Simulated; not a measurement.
Density of states of TaSb2 (C2/m, a = 10.227 Å, b = 3.633 Å, c = 8.282 Å, α = 90.00°, β = 120.42°, γ = 90.00°), in states per eV and primitive cell, averaged over bins of 0.4 eV. Level of theory: DFT PBEsol, scalar-relativistic, plane waves, PAW.

Cutoff 420 eV; k points 10×10×6 on the computed 6-atom cell (Γ-centred); Gaussian smearing, width 0.10 eV; no spin polarisation.

The cell is relaxed at this level. The states (both spins) are summed by tetrahedra on a 15×15×9 mesh at the self-consistent density. Energies are bin centres; the table starts no lower than −8 eV and ends at 6 eV, or lower where the solved bands end.

It is a metal at this level.

| E − E_F (eV) | total | Ta 5d | Sb 5p | Sb 5s | Ta 6s |
| --- | --- | --- | --- | --- | --- |
| -7.85 | 0.75 | 0.10 | 0.07 | 0.56 | 0.02 |
| -7.45 | 0.18 | 0.03 | 0.01 | 0.14 | 0.00 |
| -7.05 | 0.00 | 0.00 | 0.00 | 0.00 | 0.00 |
| -6.65 | 0.04 | 0.00 | 0.02 | 0.00 | 0.01 |
| -6.25 | 0.45 | 0.05 | 0.29 | 0.02 | 0.08 |
| -5.85 | 1.66 | 0.23 | 1.09 | 0.08 | 0.23 |
| -5.45 | 3.29 | 0.53 | 2.27 | 0.17 | 0.26 |
| -5.05 | 2.88 | 0.51 | 1.92 | 0.21 | 0.19 |
| -4.65 | 2.65 | 0.50 | 1.76 | 0.22 | 0.12 |
| -4.25 | 2.75 | 0.54 | 1.83 | 0.21 | 0.12 |
| -3.85 | 3.01 | 0.68 | 1.90 | 0.23 | 0.15 |
| -3.45 | 3.39 | 0.93 | 1.99 | 0.24 | 0.15 |
| -3.05 | 3.68 | 1.15 | 2.14 | 0.21 | 0.11 |
| -2.65 | 4.60 | 1.52 | 2.65 | 0.20 | 0.11 |
| -2.25 | 5.52 | 2.25 | 2.89 | 0.17 | 0.08 |
| -1.85 | 6.78 | 3.35 | 3.06 | 0.14 | 0.05 |
| -1.45 | 5.44 | 2.63 | 2.49 | 0.10 | 0.05 |
| -1.05 | 4.61 | 2.32 | 2.06 | 0.07 | 0.04 |
| -0.65 | 3.01 | 1.64 | 1.21 | 0.06 | 0.02 |
| -0.25 | 1.17 | 0.71 | 0.40 | 0.03 | 0.00 |
| 0.15 | 0.83 | 0.55 | 0.22 | 0.04 | 0.00 |
| 0.55 | 3.12 | 2.13 | 0.63 | 0.18 | 0.05 |
| 0.95 | 3.75 | 2.24 | 0.98 | 0.26 | 0.08 |
| 1.35 | 4.07 | 2.18 | 1.17 | 0.38 | 0.12 |
| 1.75 | 4.83 | 2.67 | 1.17 | 0.55 | 0.16 |
| 2.15 | 4.59 | 2.61 | 1.07 | 0.49 | 0.16 |
| 2.55 | 5.14 | 2.88 | 1.20 | 0.38 | 0.36 |
| 2.95 | 4.56 | 2.12 | 1.53 | 0.35 | 0.18 |
| 3.35 | 3.48 | 1.37 | 1.44 | 0.17 | 0.16 |
| 3.75 | 4.28 | 1.47 | 1.71 | 0.15 | 0.42 |
| 4.15 | 5.42 | 1.58 | 2.33 | 0.15 | 0.55 |
| 4.55 | 5.54 | 1.54 | 2.51 | 0.13 | 0.55 |
| 4.95 | 5.06 | 1.30 | 2.43 | 0.11 | 0.43 |
| 5.35 | 3.51 | 0.84 | 1.60 | 0.07 | 0.32 |
| 5.75 | 3.07 | 0.54 | 1.20 | 0.06 | 0.36 |

The columns after the total are the main Löwdin projections on the occupied valence shells of the potentials; 1 other is left out. The rest of the total lies in those, in shells that are empty in the free atom, which aren't projected, and between the atoms.

Spin-orbit coupling is left out, which matters for the bands of heavy elements.

Whether TaSb2 exists in this form wasn't checked.

Cost: 1 run of about 1.9 core-minutes, on AMD EPYC 9R45 (Zen 5) (shared hosts).